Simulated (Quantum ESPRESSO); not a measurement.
# ZrO2 (Fm-3m) in Quantum ESPRESSO: further runs

The runs below take ZrO2 through dielectric tensor, phonons, with PBE, PBEsol.

All numbers are computed with Quantum ESPRESSO 7.5; they aren't measurements. Logs are shortened: lines on timing, memory, paths and dates and some standing lists are left out, and cuts for length are marked.

## Step 1: The structure

It takes space group Fm-3m (No. 225, cubic). Conventional cell: a = 5.090 Å, b = 5.090 Å, c = 5.090 Å, α = 90.00°, β = 90.00°, γ = 90.00°. Zr (site symmetry m-3m) has 8 O at 2.20 Å as nearest neighbours. O (site symmetry -43m) is surrounded by 4 Zr at 2.20 Å.

Measurements of this composition are mostly on another form, of space group No. 14.

## Step 2: Dielectric tensor, PBE, spin-orbit coupling, no magnetisation

The input, pw.in:

```
&CONTROL
  calculation = 'scf'
  prefix = 'pwscf'
  outdir = './tmp'
  pseudo_dir = './pseudo'
  tprnfor = .true.
  tstress = .true.
  disk_io = 'low'
/
&SYSTEM
  ibrav = 0
  nat = 3
  ntyp = 2
  ecutwfc = 84
  nbnd = 38
  occupations = 'smearing'
  smearing = 'fd'
  degauss = 0.00367493
  noncolin = .true.
  lspinorb = .true.
/
&ELECTRONS
  conv_thr = 6d-10
  electron_maxstep = 120
  mixing_beta = 0.5
/
ATOMIC_SPECIES
Zr    91.2240 Zr.upf
O     15.9990 O.upf
CELL_PARAMETERS angstrom
   0.0000000000    2.5450727058    2.5450727058
   2.5450727058    0.0000000000    2.5450727058
   2.5450727058    2.5450727058    0.0000000000
ATOMIC_POSITIONS crystal
Zr     0.0000000000    0.0000000000    0.0000000000
O      0.7500000000    0.7500000000    0.7500000000
O      0.2500000000    0.2500000000    0.2500000000
K_POINTS automatic
6 6 6 1 1 1
```

The input, scf2.in:

```
&CONTROL
  calculation = 'scf'
  prefix = 'pwscf'
  outdir = './tmp'
  pseudo_dir = './pseudo'
  tprnfor = .true.
  tstress = .true.
  disk_io = 'low'
/
&SYSTEM
  ibrav = 0
  nat = 3
  ntyp = 2
  ecutwfc = 84
  nbnd = 38
  occupations = 'fixed'
  noncolin = .true.
  lspinorb = .true.
/
&ELECTRONS
  conv_thr = 1d-13
  electron_maxstep = 120
  mixing_beta = 0.5
  startingpot = 'file'
  startingwfc = 'file'
/
ATOMIC_SPECIES
Zr    91.2240 Zr.upf
O     15.9990 O.upf
CELL_PARAMETERS angstrom
   0.0000000000    2.5450727058    2.5450727058
   2.5450727058    0.0000000000    2.5450727058
   2.5450727058    2.5450727058    0.0000000000
ATOMIC_POSITIONS crystal
Zr     0.0000000000    0.0000000000    0.0000000000
O      0.7500000000    0.7500000000    0.7500000000
O      0.2500000000    0.2500000000    0.2500000000
K_POINTS automatic
6 6 6 1 1 1
```

The input, ph.in:

```
dielectric of ZrO2
&INPUTPH
  prefix = 'pwscf'
  outdir = './tmp'
  tr2_ph = 1d-16
  fildyn = 'dyn'
  niter_ph = 60
  alpha_mix(1) = 0.7
  epsil = .true.
  trans = .false.
  zeu = .true.
/
0.0000000000 0.0000000000 0.0000000000
```

Potentials or basis: PseudoDojo 0.4 FR PBE standard.

Started as:

```sh
OMP_NUM_THREADS=1 pw.x -in pw.in > pw.out
OMP_NUM_THREADS=1 pw.x -in scf2.in > scf2.out
OMP_NUM_THREADS=1 ph.x -in ph.in > ph.out
```

pw.out:

```text
This program is part of the open-source Quantum ESPRESSO suite
     for quantum simulation of materials; please cite
[... 9 lines left out ...]
     --------------------
     sticks:   dense  smooth     PW     G-vecs:    dense   smooth      PW
     Sum        1069    1069    313                23169    23169    3839

     Using Slab Decomposition

     bravais-lattice index     =            0
     lattice parameter (alat)  =       6.8016  a.u.
     unit-cell volume          =     222.4985 (a.u.)^3
     number of atoms/cell      =            3
     number of atomic types    =            2
     number of electrons       =        24.00
     number of Kohn-Sham states=           38
     kinetic-energy cutoff     =      84.0000  Ry
     charge density cutoff     =     336.0000  Ry
     scf convergence threshold =      6.0E-10
     mixing beta               =       0.5000
     number of iterations used =            8  plain     mixing
     Exchange-correlation= PBE
                           (   1   4   3   4   0   0   0)
     Non magnetic calculation with spin-orbit

     celldm(1)=   6.801647  celldm(2)=   0.000000  celldm(3)=   0.000000
     celldm(4)=   0.000000  celldm(5)=   0.000000  celldm(6)=   0.000000

     crystal axes: (cart. coord. in units of alat)
               a(1) = (   0.000000   0.707107   0.707107 )
               a(2) = (   0.707107   0.000000   0.707107 )
               a(3) = (   0.707107   0.707107   0.000000 )

     reciprocal axes: (cart. coord. in units 2 pi/alat)
               b(1) = ( -0.707107  0.707107  0.707107 )
               b(2) = (  0.707107 -0.707107  0.707107 )
               b(3) = (  0.707107  0.707107 -0.707107 )

     PseudoPot. # 1 for Zr read from file:
     Zr.upf
     Pseudo is Norm-conserving + core correction, Zval = 12.0
     Generated using ONCVPSP code by D. R. Hamann
     Using radial grid of 1622 points, 10 beta functions with:
                l(1) =   0
                l(2) =   0
                l(3) =   1
                l(4) =   1
                l(5) =   1
                l(6) =   1
                l(7) =   2
                l(8) =   2
                l(9) =   2
               l(10) =   2

     PseudoPot. # 2 for O  read from file:
     O.upf
     Pseudo is Norm-conserving + core correction, Zval =  6.0
     Generated using ONCVPSP code by D. R. Hamann
     Using radial grid of  936 points,  8 beta functions with:
                l(1) =   0
                l(2) =   0
                l(3) =   1
                l(4) =   1
                l(5) =   1
                l(6) =   1
                l(7) =   2
                l(8) =   2

     atomic species   valence    mass     pseudopotential
     Zr               12.00    91.22400     Zr( 1.00)
     O                 6.00    15.99900     O ( 1.00)

     48 Sym. Ops., with inversion, found

   Cartesian axes

     site n.     atom                  positions (alat units)
         1        Zr     tau(   1) = (   0.0000000   0.0000000   0.0000000  )
         2        O      tau(   2) = (   1.0606602   1.0606602   1.0606602  )
         3        O      tau(   3) = (   0.3535534   0.3535534   0.3535534  )

     number of k points=    28  Fermi-Dirac smearing, width (Ry)=  0.0037
                       cart. coord. in units 2pi/alat
        k(    1) = (   0.0589256   0.0589256   0.0589256), wk =   0.0092593
        k(    2) = (   0.1767767   0.1767767  -0.0589256), wk =   0.0277778
        k(    3) = (   0.2946278   0.2946278  -0.1767767), wk =   0.0277778
        k(    4) = (  -0.2946278  -0.2946278   0.4124790), wk =   0.0277778
        k(    5) = (  -0.1767767  -0.1767767   0.2946278), wk =   0.0277778
        k(    6) = (  -0.0589256  -0.0589256   0.1767767), wk =   0.0277778
[... 20 lines left out ...]
        k(   27) = (   0.2946278   0.2946278   0.2946278), wk =   0.0092593
        k(   28) = (  -0.2946278  -0.2946278   0.8838835), wk =   0.0277778

     Dense  grid:    23169 G-vectors     FFT dimensions: (  40,  40,  40)

     Initial potential from superposition of free atoms

     starting charge      23.9976, renormalised to      24.0000
     Starting wfcs are   36 randomized atomic wfcs +    2 random wfcs

     Self-consistent Calculation

     iteration #  1     ecut=    84.00 Ry     beta= 0.50
     Davidson diagonalization with overlap
     ethr =  1.00E-02,  avg # of iterations =  4.7

     total energy              =    -167.42517640 Ry
     estimated scf accuracy    <       1.10728694 Ry
[... 78 lines left out ...]
     iteration # 13     ecut=    84.00 Ry     beta= 0.50
     Davidson diagonalization with overlap
     ethr =  4.80E-12,  avg # of iterations =  1.1

     End of self-consistent calculation

          k = 0.0589 0.0589 0.0589 (  2855 PWs)   bands (ev):

   -35.8353 -35.8353 -14.9053 -14.9053 -13.1433 -13.1433 -13.1087 -13.1087
    -5.8085  -5.8085  -3.4147  -3.4147   7.0712   7.0712   7.0740   7.0740
     7.1966   7.1966  11.4931  11.4931  11.5595  11.5595  11.5817  11.5817
    15.7265  15.7265  15.7320  15.7320  19.0748  19.0748  21.3044  21.3044
    21.4437  21.4437  21.5162  21.5162  26.4403  26.4404

          k = 0.1768 0.1768-0.0589 (  2876 PWs)   bands (ev):

   -35.8208 -35.8208 -14.9841 -14.9841 -13.3040 -13.3040 -13.1420 -13.1420
    -5.3602  -5.3602  -3.7120  -3.7120   7.3267   7.3267   7.4454   7.4454
     8.1147   8.1147  10.5837  10.5837  10.7758  10.7758  11.6350  11.6350
    16.0106  16.0106  16.3322  16.3322  19.4340  19.4340  20.6077  20.6077
    21.1779  21.1779  21.2407  21.2407  26.0198  26.0198

          k = 0.2946 0.2946-0.1768 (  2894 PWs)   bands (ev):

   -35.7985 -35.7985 -15.1132 -15.1132 -13.5164 -13.5164 -13.1867 -13.1867
    -4.8950  -4.8950  -3.8613  -3.8613   7.7305   7.7305   8.0089   8.0089
     9.4659   9.4659   9.7421   9.7421  10.2982  10.2982  11.1521  11.1521
    16.1839  16.1839  16.5359  16.5359  18.5005  18.5005  20.3372  20.3372
    20.7367  20.7367  21.9474  21.9474  25.7586  25.7586
[... 27 lines left out ...]
   -35.8141 -35.8141 -15.0190 -15.0190 -13.3586 -13.3586 -13.1751 -13.1751
    -5.1243  -5.1243  -3.8657  -3.8657   7.5274   7.5274   7.5482   7.5482
     8.6680   8.6680   9.2253   9.2253  11.5695  11.5695  11.6314  11.6314
    16.0801  16.0801  16.4095  16.4095  19.7823  19.7823  20.4388  20.4388
    20.6808  20.6808  21.0480  21.0480  26.3696  26.3696

          k = 0.4125 0.1768-0.0589 (  2896 PWs)   bands (ev):

   -35.7957 -35.7957 -15.1170 -15.1170 -13.5125 -13.5125 -13.2441 -13.2441
    -4.5927  -4.5927  -4.1151  -4.1151   7.6930   7.6930   8.1545   8.1545
     8.4479   8.4479  10.0298  10.0298  10.8813  10.8813  11.4996  11.4996
    16.2878  16.2878  16.6134  16.6134  19.0594  19.0594  19.6697  19.6697
    20.2769  20.2769  22.3527  22.3527  26.5314  26.5314
[... 11 lines left out ...]
   -35.7908 -35.7908 -15.1405 -15.1405 -13.5478 -13.5478 -13.2722 -13.2722
    -4.5469  -4.5469  -4.0656  -4.0656   7.5890   7.5890   8.4897   8.4897
     8.7752   8.7752  10.0593  10.0593  10.3435  10.3435  11.5160  11.5160
    16.1298  16.1298  16.8194  16.8194  18.7869  18.7869  19.4079  19.4079
    20.3721  20.3721  22.8234  22.8234  26.5465  26.5465

          k = 0.0589-0.1768 0.2946 (  2883 PWs)   bands (ev):

   -35.8092 -35.8092 -15.0470 -15.0470 -13.4085 -13.4085 -13.1840 -13.1840
    -5.0080  -5.0080  -3.9113  -3.9113   7.5161   7.5161   7.7665   7.7665
     8.9345   8.9345   9.4503   9.4503  10.8542  10.8542  11.6393  11.6393
    16.1208  16.1208  16.5732  16.5732  19.2144  19.2144  20.1264  20.1264
    20.8416  20.8416  21.7123  21.7123  26.0666  26.0666
[... 11 lines left out ...]
   -35.7773 -35.7773 -15.2079 -15.2079 -13.6389 -13.6389 -13.3346 -13.3346
    -4.4237  -4.4237  -3.9264  -3.9264   6.7465   6.7465   8.5588   8.5588
     9.1843   9.1843  10.4351  10.4351  10.8777  10.8777  11.9771  11.9771
    16.3035  16.3035  16.9151  16.9151  18.2909  18.2909  19.1104  19.1104
    19.6314  19.6314  24.6369  24.6369  26.8955  26.8955

          k = 0.0589-0.4125 0.5303 (  2896 PWs)   bands (ev):

   -35.7801 -35.7801 -15.1869 -15.1869 -13.6095 -13.6095 -13.3473 -13.3473
    -4.3627  -4.3627  -4.0355  -4.0355   7.3628   7.3628   8.2560   8.2560
     9.2511   9.2511   9.8158   9.8158  11.1206  11.1206  11.5276  11.5276
    16.2983  16.2983  16.8860  16.8860  18.5377  18.5377  18.9911  18.9911
    19.9373  19.9373  23.7493  23.7493  27.2868  27.2868

          k = 0.1768-0.2946 0.4125 (  2892 PWs)   bands (ev):

   -35.7907 -35.7907 -15.1507 -15.1507 -13.5663 -13.5663 -13.2349 -13.2349
    -4.7421  -4.7421  -3.8754  -3.8754   7.7584   7.7584   8.2160   8.2160
     9.0817   9.0817  10.1472  10.1472  10.3832  10.3832  11.1459  11.1459
    16.2154  16.2154  16.5535  16.5535  18.4265  18.4265  20.0132  20.0132
    20.4665  20.4665  22.2754  22.2754  26.2526  26.2526

          k =-0.6482 0.0589 0.0589 (  2896 PWs)   bands (ev):

   -35.7773 -35.7773 -15.2171 -15.2171 -13.6550 -13.6550 -13.2987 -13.2987
    -4.5160  -4.5160  -3.8469  -3.8469   6.4620   6.4620   8.9178   8.9178
     9.0271   9.0271  10.7025  10.7025  10.8146  10.8146  12.0591  12.0591
    16.1128  16.1128  16.9357  16.9357  18.2121  18.2121  19.3980  19.3980
    19.5601  19.5601  24.7878  24.7878  26.7505  26.7505

          k =-0.5303 0.1768-0.0589 (  2896 PWs)   bands (ev):

   -35.7841 -35.7841 -15.1753 -15.1753 -13.5942 -13.5942 -13.3007 -13.3007
    -4.3606  -4.3606  -4.1307  -4.1307   7.2042   7.2042   8.3194   8.3194
     8.7305   8.7305  10.7080  10.7080  11.1530  11.1530  11.2029  11.2029
    16.3903  16.3903  16.6830  16.6830  18.7673  18.7673  19.2787  19.2787
    19.8172  19.8172  23.3380  23.3380  27.0698  27.0698

          k =-0.4125 0.0589 0.0589 (  2884 PWs)   bands (ev):

   -35.7986 -35.7986 -15.1027 -15.1027 -13.4927 -13.4927 -13.2274 -13.2274
    -4.6081  -4.6081  -4.1542  -4.1542   7.8044   7.8044   7.9843   7.9843
     8.1519   8.1519   9.8914   9.8914  11.4313  11.4313  11.4890  11.4890
    16.3887  16.3887  16.4317  16.4317  19.5266  19.5266  19.9354  19.9354
    20.0341  20.0341  21.7477  21.7477  26.8816  26.8816
[... 51 lines left out ...]
   -35.7773 -35.7773 -15.1987 -15.1987 -13.6177 -13.6177 -13.3757 -13.3757
    -4.2776  -4.2776  -4.0598  -4.0598   7.2622   7.2622   7.9381   7.9381
     9.5213   9.5213  10.0328  10.0328  10.9419  10.9419  11.8885  11.8885
    16.5415  16.5415  16.8311  16.8311  18.4496  18.4496  18.7808  18.7808
    19.6989  19.6989  24.3595  24.3595  27.5582  27.5582

          k =-0.7660 0.1768 0.1768 (  2893 PWs)   bands (ev):

   -35.7783 -35.7783 -15.1989 -15.1989 -13.6280 -13.6280 -13.3422 -13.3422
    -4.3994  -4.3994  -3.9665  -3.9665   6.9808   6.9808   8.6107   8.6107
     9.0395   9.0395  10.1404  10.1404  11.0146  11.0146  11.7852  11.7852
    16.2788  16.2788  16.9282  16.9282  18.4171  18.4171  19.0015  19.0015
    19.8018  19.8018  24.1904  24.1904  27.0741  27.0741
[... 11 lines left out ...]
   -35.7871 -35.7871 -15.1670 -15.1670 -13.5889 -13.5889 -13.2588 -13.2588
    -4.6911  -4.6911  -3.8560  -3.8560   7.6862   7.6862   8.4083   8.4083
     8.9744   8.9744  10.1951  10.1951  10.4724  10.4724  11.1432  11.1432
    16.2095  16.2095  16.5929  16.5929  18.3702  18.3702  19.8424  19.8424
    20.4024  20.4024  22.4251  22.4251  26.5267  26.5267

     the Fermi energy is    13.9721 ev

!    total energy              =    -167.80958735 Ry
     estimated scf accuracy    <          9.5E-12 Ry
     smearing contrib. (-TS)   =      -0.00000000 Ry
     internal energy E=F+TS    =    -167.80958735 Ry

     The total energy is F=E-TS. E is the sum of the following terms:
     one-electron contribution =     -22.66524489 Ry
     hartree contribution      =      26.94021286 Ry
     xc contribution           =     -36.96124369 Ry
     ewald contribution        =    -135.12331163 Ry

     convergence has been achieved in  13 iterations

     Forces acting on atoms (cartesian axes, Ry/au):

     atom    1 type  1   force =     0.00000000    0.00000000    0.00000000
     atom    2 type  2   force =     0.00000000    0.00000000   -0.00000000
     atom    3 type  2   force =    -0.00000000   -0.00000000   -0.00000000

     Total force =     0.000000     Total SCF correction =     0.000000

     Computing stress (Cartesian axis) and pressure

          total   stress  (Ry/bohr**3)                   (kbar)     P=       33.93
   0.00023062   0.00000000   0.00000000           33.93        0.00        0.00
   0.00000000   0.00023062   0.00000000            0.00       33.93        0.00
   0.00000000   0.00000000   0.00023062            0.00        0.00       33.93

=------------------------------------------------------------------------------=
   JOB DONE.
=------------------------------------------------------------------------------=
```

Run time: 18 min. Hardware: 1 thread of Intel Xeon Platinum 8259CL at 2.50GHz (Skylake/Cascade Lake), shared host; peak memory 0.19 GiB.

Results:

* Free energy: -2283.1657 eV
* Pressure: 3.4 GPa
* Electronic dielectric tensor (diagonal): 5.76
* Born charges (mean of the diagonal): Zr +5.75; O -2.87 e

Electronic dielectric tensor:
```
5.76 0.00 0.00
0.00 5.76 0.00
0.00 0.00 5.76
```

Born effective charge tensors (e):
atom 1, Zr
```
5.75 0.00 0.00
0.00 5.75 0.00
0.00 0.00 5.75
```
atom 2, O
```
-2.87  0.00  0.00
 0.00 -2.87  0.00
 0.00  0.00 -2.87
```
atom 3, O
```
-2.87  0.00  0.00
 0.00 -2.87  0.00
 0.00  0.00 -2.87
```

Caveat: the cell is more than 3 GPa from zero pressure, which shifts response properties.

## Step 3: Dielectric tensor, PBE

pw.in: that of step 2 with these lines changed.

```diff
@@ -14,3 +14,3 @@
   ecutwfc = 84
-  nbnd = 38
+  nbnd = 19
   occupations = 'smearing'
@@ -18,4 +18,2 @@
   degauss = 0.00367493
-  noncolin = .true.
-  lspinorb = .true.
 /
```

scf2.in: that of step 2 with these lines changed.

```diff
@@ -14,6 +14,4 @@
   ecutwfc = 84
-  nbnd = 38
+  nbnd = 19
   occupations = 'fixed'
-  noncolin = .true.
-  lspinorb = .true.
 /
```

ph.in is that of step 2.

Potentials or basis: PseudoDojo 0.4.1 SR PBE standard.

Started as:

```sh
OMP_NUM_THREADS=1 pw.x -in pw.in > pw.out
OMP_NUM_THREADS=1 pw.x -in scf2.in > scf2.out
OMP_NUM_THREADS=1 ph.x -in ph.in > ph.out
```

pw.out:

```text
This program is part of the open-source Quantum ESPRESSO suite
     for quantum simulation of materials; please cite
[... 9 lines left out ...]
     --------------------
     sticks:   dense  smooth     PW     G-vecs:    dense   smooth      PW
     Sum        1069    1069    313                23169    23169    3839

     Using Slab Decomposition

     bravais-lattice index     =            0
     lattice parameter (alat)  =       6.8016  a.u.
     unit-cell volume          =     222.4985 (a.u.)^3
     number of atoms/cell      =            3
     number of atomic types    =            2
     number of electrons       =        24.00
     number of Kohn-Sham states=           19
     kinetic-energy cutoff     =      84.0000  Ry
     charge density cutoff     =     336.0000  Ry
     scf convergence threshold =      6.0E-10
     mixing beta               =       0.5000
[... 282 lines left out ...]
     8.7249  10.7053  11.1496  11.1975  16.3865  16.6782  18.7591  19.2735
    19.8037  23.3338  27.0629

          k =-0.4125 0.0589 0.0589 (  2884 PWs)   bands (ev):
[... 61 lines left out ...]
   -35.8196 -14.3056 -13.9012 -13.7791  -4.6952  -3.8670   7.6831   8.4047
     8.9700  10.1928  10.4682  11.1377  16.2068  16.5871  18.3597  19.8396
    20.3883  22.4211  26.5195

     the Fermi energy is    13.9633 ev

!    total energy              =    -167.81339994 Ry
     estimated scf accuracy    <          1.1E-12 Ry
     smearing contrib. (-TS)   =      -0.00000000 Ry
     internal energy E=F+TS    =    -167.81339994 Ry

     The total energy is F=E-TS. E is the sum of the following terms:
     one-electron contribution =     -22.68170005 Ry
     hartree contribution      =      26.94601365 Ry
     xc contribution           =     -36.95440192 Ry
     ewald contribution        =    -135.12331163 Ry

     convergence has been achieved in  13 iterations

     Forces acting on atoms (cartesian axes, Ry/au):

     atom    1 type  1   force =     0.00000000    0.00000000    0.00000000
     atom    2 type  2   force =    -0.00000000    0.00000000    0.00000000
     atom    3 type  2   force =    -0.00000000   -0.00000000    0.00000000

     Total force =     0.000000     Total SCF correction =     0.000000

     Computing stress (Cartesian axis) and pressure

          total   stress  (Ry/bohr**3)                   (kbar)     P=       32.39
   0.00022020   0.00000000  -0.00000000           32.39        0.00       -0.00
   0.00000000   0.00022020   0.00000000            0.00       32.39        0.00
  -0.00000000   0.00000000   0.00022020           -0.00        0.00       32.39

=------------------------------------------------------------------------------=
   JOB DONE.
=------------------------------------------------------------------------------=
```

It took 3.7 min on 1 thread of Intel Xeon Platinum 8259CL at 2.50GHz (Skylake/Cascade Lake), shared host; peak memory 0.07 GiB.

Results:

| Property | Result |
| --- | --- |
| Free energy | -2283.2176 eV |
| Pressure | 3.2 GPa |
| Electronic dielectric tensor (diagonal) | 5.76 |
| Born charges (mean of the diagonal) | Zr +5.75; O -2.87 e |

Levels at points of the mesh, in eV from the valence-band top:
```
           k point  band 9  band 10  band 11  band 12  band 13  band 14  band 15  band 16
(0.08, 0.08, 0.08)   -4.86    -0.54    -0.50    -0.50     3.67     3.67     7.01     9.25
```

Electronic dielectric tensor:
```
5.76 0.00 0.00
0.00 5.76 0.00
0.00 0.00 5.76
```

Born effective charge tensors (e):
atom 1, Zr
```
5.75 0.00 0.00
0.00 5.75 0.00
0.00 0.00 5.75
```
atom 2, O
```
-2.87  0.00  0.00
 0.00 -2.87  0.00
 0.00  0.00 -2.87
```
atom 3, O
```
-2.87  0.00  0.00
 0.00 -2.87  0.00
 0.00  0.00 -2.87
```

Caveat: the cell is more than 3 GPa from zero pressure, which shifts response properties.

(Part 1 of 3 ends here.)
